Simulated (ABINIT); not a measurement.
**WO3 in ABINIT: convergence with cutoff**

Input of the first run (cutoff 16 Ha); the others differ in this setting and in those tied to it:

run.abi

```
# Pseudopotentials
pp_dirpath "./"
pseudos "74_W_14_2.3_2.5_pbe_n_v1.0.psp8, 08_O_6_1.2_1.4_pbe_n_v1.0.psp8"

# Structure
acell 7.1926845517 7.1926845517 7.1926845517
rprim
     1.0000000000     0.0000000000     0.0000000000
     0.0000000000     1.0000000000     0.0000000000
     0.0000000000     0.0000000000     1.0000000000
ntypat 2
znucl 74 8
natom 4
typat 1 2 2 2
xred
     0.0000000000     0.0000000000     0.0000000000
     0.5000000000     0.0000000000     0.0000000000
     0.0000000000     0.5000000000     0.0000000000
     0.0000000000     0.0000000000     0.5000000000

# Plane-wave basis
ecut 16.0

# k points
kptopt 1
ngkpt 7 7 7
nshiftk 1
shiftk 0.0 0.0 0.0

# Exchange and correlation
ixc -106131

# Bands and occupations
nband 20
occopt 6
tsmear 0.00183747

# SCF cycle
nstep 100
tolvrs 1.0e-10

# Output
iomode 3
prtwf 0
prtden 0
prteig 0
prtebands 0
enunit 1
```

Potentials or basis: SPMS NC PBE v1.0.

The run is started by

```sh
$ abinit run.abi > log 2>&1
```

The cell comes from a database or a generator and needn't be the stable form of this composition.

Hardware: 1 thread of Arm Neoverse V2 (shared host).

**Question.** The values tried are 16 Ha, 20 Ha, 24 Ha, 28 Ha, 34 Ha, 40 Ha, 46 Ha, 54 Ha, 64 Ha, loosest first. From which on does the energy stay within 1 meV/atom of the tightest run that finished?

**Answer.** From 40 Ha on.

```
cutoff  energy less the tightest run (meV/atom)  gap on the mesh (eV)  SCF cycles  CPU time (s)  peak memory (GiB)
 16 Ha                                  5052.24                 0.531          14            15               0.06
 20 Ha                                  1996.14                 0.683          11            18               0.07
 24 Ha                                   682.21                 0.749          12            24               0.07
 28 Ha                                   200.43                 0.744          11            31               0.08
 34 Ha                                    19.53                 0.759          12            46               0.09
 40 Ha                                     0.86                 0.759          12            64                0.1
 46 Ha                                     0.09                 0.759          12            74               0.11
 54 Ha                                     0.02                 0.759          12            92               0.13
 64 Ha                                     0.00                 0.759          12           130               0.16
```

Against the tightest run, the gap on the mesh stays within 0.01 eV from 34 Ha on. The tightest run that finished is the yardstick and may itself not be fully converged.

Caveat, for the tightest run too: spin-orbit coupling is left out, which moves the levels of the heavy elements; an odd mesh through Γ misses points on the zone boundary, where band edges often lie.
